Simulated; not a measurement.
# WN2: a line through a two-coordinate scan

An exercise on one series of results from a longer session: the logs are not shown, and one member is left open.

Computed with an electronic-structure code (DFT PBEsol+D3(BJ), scalar-relativistic, plane waves, PAW, unless a step's input says otherwise).

16 further runs of the same task are left out: 16 set aside as unsound or not needed.

### The starting structure

The structure is trigonal, space group R-3m (No. 166). Conventional cell: a = 2.983 Å, b = 2.983 Å, c = 13.801 Å, α = 90.00°, β = 90.00°, γ = 120.00°. W (site symmetry -3m) is surrounded by 6 N at 2.01 Å. Around N (site symmetry 3m) lie 3 W at 2.01 Å.

Coordinates:

```
W N
1.0
     1.49135    0.86103    4.60024
    -1.49135    0.86103    4.60024
     0.00000   -1.72207    4.60024
W N
1 2
Cartesian
  0.0000 0.0000 0.0000
  0.0000 0.0000 3.5631
  0.0000 0.0000 10.2376
```

It is the result of an earlier relaxation at this level (volume 11.81 Å³/atom; gap on the mesh: none (metal)).

### What is varied

The energy is mapped over two homogeneous strains (x along [1 0 0], y along [1 2 0], z along [0 0 1] of the conventional cell).

- strain +e along x and -e along y: 7 values from −7.00 to 7.00 %
- strain +e along z and -e/2 along x and y: 7 values from −4.00 to 4.00 %

Nothing else is relaxed (fractional coordinates fixed). Energies count from the relaxed crystal. Points are written as (first, second).

Set-up of the first run:

input.yaml reads:

```yaml
crystal:
  lattice:
    - [1.4167865216, 0.9385268072, 4.416228158]
    - [-1.4167865216, 0.9385268072, 4.416228158]
    - [0.0, -1.8770536143, 4.416228158]
  atoms:
    - { symbol: W, position: [0.0, 0.0, 0.0] }
    - { symbol: "N", position: [0.2581856177, 0.2581856177, 0.2581856177] }
    - { symbol: "N", position: [0.7418143823, 0.7418143823, 0.7418143823] }
basis:
  ecutwfc: 520.0
kpoints:
  mp_grid: { grid: [15, 15, 15] }
hamiltonian:
  xc: pbesol
  dispersion: d3bj
scf:
  occupations: { method: gaussian, width: 0.15 }
output:
  forces: true
  stress: true
  eigenvalues: true
```

Command:

```sh
> dft run input.yaml --threads 1 --pin off --max-ram 2048MiB --backend cpu --events-out ev --progress --plain --runs-dir out
```

Steps of the session up to this table: Point (−7.00 %, −4.00 %); The run at (−4.67 %, −4.00 %); The run at (−2.33 %, −4.00 %); The run at (0.00 %, −4.00 %); The run at (2.33 %, −4.00 %); Grid point (4.67 %, −4.00 %).

One of the session's tables, all rows but one given; the rest of the session is left out.

| strain +e along x and -e along y (%) | energy (meV/atom) | slope (meV/atom per %) | pressure (GPa) | largest force on an atom (eV/Å) |
| --- | --- | --- | --- | --- |
| −7.00 | 159 | −40 | 1.0 | 0.65 |
| −4.67 | 81 | −27 | −2.4 | 0.48 |
| −2.33 | 34 | −14 | −4.4 | 0.31 |
| 0.00 | 18 | 0 | −5.1 | 0.18 |
| 2.33 | 34 | 14 | −4.4 | 0.38 |
| 4.67 | ? | ? | ? | ? |
| 7.00 | 169 | 44 | 1.2 | 1.39 |

**Question.** Estimate the row for strain +e along x and -e along y (%) = 4.67.

Worked estimate for «energy (meV/atom)». A straight line through the neighbours (2.33, 34) and (7.00, 169) gives 34 + (169 − 34) × (4.67 − 2.33) / (7.00 − 2.33) = 102; a parabola fitted to 3 rows on both sides gives 84.

The run gave: energy (meV/atom): 84; slope (meV/atom per %): 29; pressure (GPa): −2.3; largest force on an atom (eV/Å): 0.80. In «energy (meV/atom)» the line misses by +18 and the parabola by +0.

Energies count from the relaxed crystal. Rows without a step come from runs not printed here or follow by symmetry. Slopes come from the forces (and the stress, where the cell changes), not from differences of energies.

The lowest point of the line is at 0.00 %, 18 meV/atom from the zero. Energies and slopes round the minimum, fitted together, put the minimum at 0.000 %, with a curvature of about 5.9 meV/atom per %². Divided by the reference volume, that is a stiffness of about 800 GPa for this pattern of strain, with the ions clamped. The highest point computed, at 7.00 %, lies 151 meV/atom above the lowest. This is one cut through a surface in two coordinates; the map's lowest point lies off it. With the other coordinates free, the energies away from the reference would be the same or lower. The gap on the mesh closes on part of the grid. Spin-orbit coupling is left out for W.

Run times: 8 timed runs behind this (inputs of 3 atoms) took 6.2 s to 13 min of wall time each (median 23 s), on one thread of Intel Xeon 6975P-C (Granite Rapids). For example: PBEsol+D3(BJ) single point (6 runs), 6.2 to 28 s each; PBEsol+D3(BJ) cell relaxation, 49 s. This isn't a like-for-like benchmark. The hosts were shared, so the times are rough. The program was a development build.
